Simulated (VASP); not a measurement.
# Cu2O (Cuprite) (Pn-3m) in VASP: a series of runs, part 2 of 2

VASP 6.6.1. Earlier steps stand in the parts before.

### Step 3. Density of states, PBE

Input file POSCAR:

```
Cu2O                                    
1.0
    4.2311326673      0.0000000000      0.0000000000
    0.0000000000      4.2311326673      0.0000000000
    0.0000000000      0.0000000000      4.2311326673
  Cu              O             
     4     2
Direct
     0.2500000000000000    0.2500000000000000    0.2500000000000000
     0.2500000000000000    0.7500000000000000    0.7500000000000000
     0.7500000000000000    0.7500000000000000    0.2500000000000000
     0.7500000000000000    0.2500000000000000    0.7500000000000000
     0.0000000000000000    0.0000000000000000    0.0000000000000000
     0.5000000000000000    0.5000000000000000    0.5000000000000000
```

Input file INCAR.step1:

```
  ALGO = Fast
  EDIFF = 1E-6
  ENCUT = 520
  GGA = PE
  ISIF = 2
  ISMEAR = 0
  KPAR = 2
  LASPH = T
  LCHARG = T
  LMAXMIX = 4
  LREAL = F
  LWAVE = F
  NBANDS = 37
  NELM = 80
  PREC = Accurate
  SIGMA = 0.03
```

Input file KPOINTS.step1:

```
k-points
0
Gamma
  6 6 6
```

Input file INCAR.step2:

```
  ALGO = Fast
  EDIFF = 1E-6
  ENCUT = 520
  GGA = PE
  ICHARG = 11
  ISIF = 2
  ISMEAR = -5
  KPAR = 2
  LASPH = T
  LCHARG = F
  LMAXMIX = 4
  LORBIT = 10
  LREAL = F
  LWAVE = F
  NBANDS = 37
  NEDOS = 1001
  NELM = 80
  PREC = Accurate
  SIGMA = 0.03
```

Input file KPOINTS.step2:

```
k-points
0
Gamma
  9 9 9
```

Potentials or basis: VASP PAW PBE potentials, release 64 (Cu, O).

On the command line:

```
$ cat potpaw_PBE.64/Cu/POTCAR potpaw_PBE.64/O/POTCAR > POTCAR
$ cp INCAR.step1 INCAR
$ cp KPOINTS.step1 KPOINTS
$ mpirun -np 2 vasp_std > vasp.out
$ cp INCAR.step2 INCAR
$ cp KPOINTS.step2 KPOINTS
$ mpirun -np 2 vasp_std > vasp.out
```

OUTCAR:

```text
EDIFF = 1E-6
   ENCUT = 520
   GGA = PE
   ICHARG = 11
   ISIF = 2
   ISMEAR = -5
   LASPH = T
   LORBIT = 10
   LREAL = F
   NELM = 80
   PREC = Accurate

 ion  position               nearest neighbor table
   1  0.250  0.250  0.250-   5 1.83   6 1.83
   2  0.250  0.750  0.750-   5 1.83   6 1.83
   3  0.750  0.750  0.250-   5 1.83   6 1.83
   4  0.750  0.250  0.750-   5 1.83   6 1.83
   5  0.000  0.000  0.000-   1 1.83   2 1.83   3 1.83   4 1.83
   6  0.500  0.500  0.500-   1 1.83   2 1.83   3 1.83   4 1.83

  LATTYP: Found a simple cubic cell.
 ALAT       =     4.2311326673

  Lattice vectors:

 A1 = (   4.2311326673,   0.0000000000,   0.0000000000)
 A2 = (   0.0000000000,   4.2311326673,   0.0000000000)
 A3 = (   0.0000000000,   0.0000000000,   4.2311326673)

Analysis of symmetry for initial positions (statically):
[... 200 lines left out ...]
      5      -2.4190      2.00000
      6       0.0123      2.00000
[... 949 lines left out ...]
     36      14.2998      0.00000
     37      15.9815      0.00000

 [... further k-points ...]

------------------------ aborting loop because EDIFF is reached ----------------------------------------

  FORCE on cell =-STRESS in cart. coord.  units (eV):
  Direction    XX          YY          ZZ          XY          YZ          ZX
  --------------------------------------------------------------------------------------
  -------------------------------------------------------------------------------------
  Total        3.0341751      3.0341751      3.0341751     -0.0000000     -0.0000000     -0.0000000
  in kB       64.1772788     64.1772788     64.1772788     -0.0000000     -0.0000000     -0.0000000
  external PRESSURE =      64.1772788 kB  Pullay stress =       0.0000000 kB

 VOLUME and BASIS-vectors are now :
 -----------------------------------------------------------------------------
  energy-cutoff  :      520.00
  volume of cell :       75.75
      direct lattice vectors                 reciprocal lattice vectors
     4.231132667  0.000000000  0.000000000     0.236343334  0.000000000  0.000000000
     0.000000000  4.231132667  0.000000000     0.000000000  0.236343334  0.000000000
     0.000000000  0.000000000  4.231132667     0.000000000  0.000000000  0.236343334

 POSITION                                       TOTAL-FORCE (eV/Angst)
 -----------------------------------------------------------------------------------
      1.05778      1.05778      1.05778         0.000000      0.000000     -0.000000
      1.05778      3.17335      3.17335        -0.000000     -0.000000      0.000000
      3.17335      3.17335      1.05778        -0.000000      0.000000      0.000000
      3.17335      1.05778      3.17335         0.000000     -0.000000     -0.000000
      0.00000      0.00000      0.00000        -0.000000     -0.000000     -0.000000
      2.11557      2.11557      2.11557        -0.000000     -0.000000     -0.000000
 -----------------------------------------------------------------------------------
    total drift:                               -0.000000      0.000000      0.000000

  FREE ENERGIE OF THE ION-ELECTRON SYSTEM (eV)
  ---------------------------------------------------
  free  energy   TOTEN  =       -27.2010224438 eV

  energy  without entropy=      -27.2010224438  energy(sigma->0) =      -27.20102244

 total charge

# of ion       s       p       d       tot
------------------------------------------
    1        0.433   0.340   9.228  10.002
    2        0.433   0.340   9.228  10.002
    3        0.433   0.340   9.228  10.002
    4        0.433   0.340   9.228  10.002
    5        1.545   3.498   0.000   5.043
    6        1.545   3.498   0.000   5.043
--------------------------------------------------
tot          4.823   8.357  36.914  50.094
```

OUTCAR.step1:

```text
EDIFF = 1E-6
   ENCUT = 520
   GGA = PE
   ISIF = 2
[... 1035 lines left out ...]
      3.17335      3.17335      1.05778        -0.000000      0.000000     -0.000000
      3.17335      1.05778      3.17335         0.000000     -0.000000     -0.000000
      0.00000      0.00000      0.00000         0.000000     -0.000000     -0.000000
      2.11557      2.11557      2.11557         0.000000     -0.000000     -0.000000
 -----------------------------------------------------------------------------------
    total drift:                               -0.000000      0.000000      0.000000

  FREE ENERGIE OF THE ION-ELECTRON SYSTEM (eV)
  ---------------------------------------------------
  free  energy   TOTEN  =       -27.1995711379 eV

  energy  without entropy=      -27.1995711379  energy(sigma->0) =      -27.19957114
```

OSZICAR.step1:

```text
N       E                     dE             d eps       ncg     rms          rms(c)
DAV:   1     0.545935403351E+03    0.54594E+03   -0.25250E+04  1480   0.240E+03
DAV:   2     0.600921243003E+02   -0.48584E+03   -0.46191E+03  1485   0.455E+02
DAV:   3    -0.278613427773E+02   -0.87953E+02   -0.83601E+02  1789   0.215E+02
DAV:   4    -0.333253316056E+02   -0.54640E+01   -0.53805E+01  2182   0.612E+01
DAV:   5    -0.333742071443E+02   -0.48876E-01   -0.48856E-01  1986   0.708E+00    0.186E+01
RMM:   6    -0.298538467132E+02    0.35204E+01   -0.46097E+01  1692   0.805E+01    0.121E+01
RMM:   7    -0.272187235622E+02    0.26351E+01   -0.15301E+01  1661   0.479E+01    0.341E+00
RMM:   8    -0.272346923677E+02   -0.15969E-01   -0.74546E-01  1797   0.413E+00    0.216E+00
RMM:   9    -0.272694504224E+02   -0.34758E-01   -0.56472E-01  1824   0.645E+00    0.186E+00
RMM:  10    -0.271965694976E+02    0.72881E-01   -0.19406E-01  1739   0.406E+00    0.149E-01
RMM:  11    -0.272007668642E+02   -0.41974E-02   -0.40665E-02  2111   0.121E+00    0.248E-01
RMM:  12    -0.271997439366E+02    0.10229E-02   -0.69923E-03  1874   0.464E-01    0.865E-02
RMM:  13    -0.271995610687E+02    0.18287E-03   -0.75090E-04  1838   0.208E-01    0.102E-02
RMM:  14    -0.271995916985E+02   -0.30630E-04   -0.24099E-04  1932   0.834E-02    0.318E-02
RMM:  15    -0.271995705171E+02    0.21181E-04   -0.62085E-05  1791   0.531E-02    0.376E-03
RMM:  16    -0.271995714539E+02   -0.93682E-06   -0.10393E-05  1544   0.264E-02    0.378E-03
RMM:  17    -0.271995711379E+02    0.31595E-06   -0.10105E-06  1053   0.102E-02
   1 F= -.27199571E+02 E0= -.27199571E+02  d E =-.793433E-15
```

Wall time 28 s (2 MPI ranks of Intel Xeon 6975P-C (Granite Rapids), shared host); peak memory 0.19 GiB.

What came out:

| Property | Result |
| --- | --- |
| Valence electrons inside the program's atomic spheres | Cu 10.00; O 5.04 |

States per cell in windows of 0.5 eV (zero at the valence-band top; states under -8 eV left out):
| from (eV) | total | Cu1_d | Cu2_d | Cu3_d | Cu4_d | O5_p | O6_p |
| --- | --- | --- | --- | --- | --- | --- | --- |
| -8.0 | 0.12 | 0.01 | 0.01 | 0.01 | 0.01 | 0.03 | 0.03 |
| -7.5 | 4.15 | 0.23 | 0.23 | 0.23 | 0.23 | 0.92 | 0.92 |
| -7.0 | 1.64 | 0.09 | 0.09 | 0.09 | 0.09 | 0.38 | 0.38 |
| -6.5 | 1.53 | 0.07 | 0.07 | 0.07 | 0.07 | 0.37 | 0.37 |
| -6.0 | 4.29 | 0.16 | 0.16 | 0.16 | 0.16 | 1.10 | 1.10 |
| -5.5 | 0.55 | 0.02 | 0.02 | 0.02 | 0.02 | 0.16 | 0.16 |
| -5.0 | 0.05 | 0.00 | 0.00 | 0.00 | 0.00 | 0.01 | 0.01 |
| -4.5 | 0.38 | 0.04 | 0.04 | 0.04 | 0.04 | 0.01 | 0.01 |
| -4.0 | 0.90 | 0.13 | 0.13 | 0.13 | 0.13 | 0.01 | 0.01 |
| -3.5 | 2.81 | 0.52 | 0.52 | 0.52 | 0.52 | 0.01 | 0.01 |
| -3.0 | 5.35 | 1.15 | 1.15 | 1.15 | 1.15 | 0.03 | 0.03 |
| -2.5 | 13.68 | 3.18 | 3.18 | 3.18 | 3.18 | 0.04 | 0.04 |
| -2.0 | 11.80 | 2.78 | 2.78 | 2.78 | 2.78 | 0.11 | 0.11 |
| -1.5 | 3.16 | 0.62 | 0.62 | 0.62 | 0.62 | 0.17 | 0.17 |
| -1.0 | 3.10 | 0.57 | 0.57 | 0.57 | 0.57 | 0.14 | 0.14 |
| -0.5 | 1.58 | 0.28 | 0.28 | 0.28 | 0.28 | 0.10 | 0.10 |
| 0.0 | 0.00 | 0.00 | 0.00 | 0.00 | 0.00 | 0.00 | 0.00 |
| 0.5 | 0.07 | 0.01 | 0.01 | 0.01 | 0.01 | 0.00 | 0.00 |
| 1.0 | 0.27 | 0.03 | 0.03 | 0.03 | 0.03 | 0.01 | 0.01 |
| 1.5 | 0.89 | 0.08 | 0.08 | 0.08 | 0.08 | 0.05 | 0.05 |
| 2.0 | 1.28 | 0.08 | 0.08 | 0.08 | 0.08 | 0.08 | 0.08 |
| 2.5 | 1.76 | 0.10 | 0.10 | 0.10 | 0.10 | 0.15 | 0.15 |
| 3.0 | 1.18 | 0.05 | 0.05 | 0.05 | 0.05 | 0.11 | 0.11 |
| 3.5 | 0.84 | 0.04 | 0.04 | 0.04 | 0.04 | 0.09 | 0.09 |
| 4.0 | 0.76 | 0.03 | 0.03 | 0.03 | 0.03 | 0.05 | 0.05 |
| 4.5 | 0.70 | 0.03 | 0.03 | 0.03 | 0.03 | 0.04 | 0.04 |
| 5.0 | 0.82 | 0.03 | 0.03 | 0.03 | 0.03 | 0.05 | 0.05 |
| 5.5 | 0.76 | 0.03 | 0.03 | 0.03 | 0.03 | 0.03 | 0.03 |
| 6.0 | 0.85 | 0.02 | 0.02 | 0.02 | 0.02 | 0.02 | 0.02 |
| 6.5 | 0.96 | 0.02 | 0.02 | 0.02 | 0.02 | 0.03 | 0.03 |
| 7.0 | 0.65 | 0.02 | 0.02 | 0.02 | 0.02 | 0.03 | 0.03 |
| 7.5 | 0.83 | 0.02 | 0.02 | 0.02 | 0.02 | 0.03 | 0.03 |

### Step 4. Comparison with measurements

Step 2. Against the measured gap of Cu2O, 2.17 eV (direct; quoted in “Importance of surface oxygen vacancies for ultrafast hot carrier relaxation and transport in Cu2O”, 2021, arxiv:2103.03167), the calculated 0.59 eV is off by -1.58 eV. So large a miss can be the level of theory's own, or it may mean another phase, state or a wrong row. The value is that of PBE on a finite k mesh, which can miss the band edges, without temperature or zero-point motion. Semilocal functionals fall short of measured gaps as a rule.
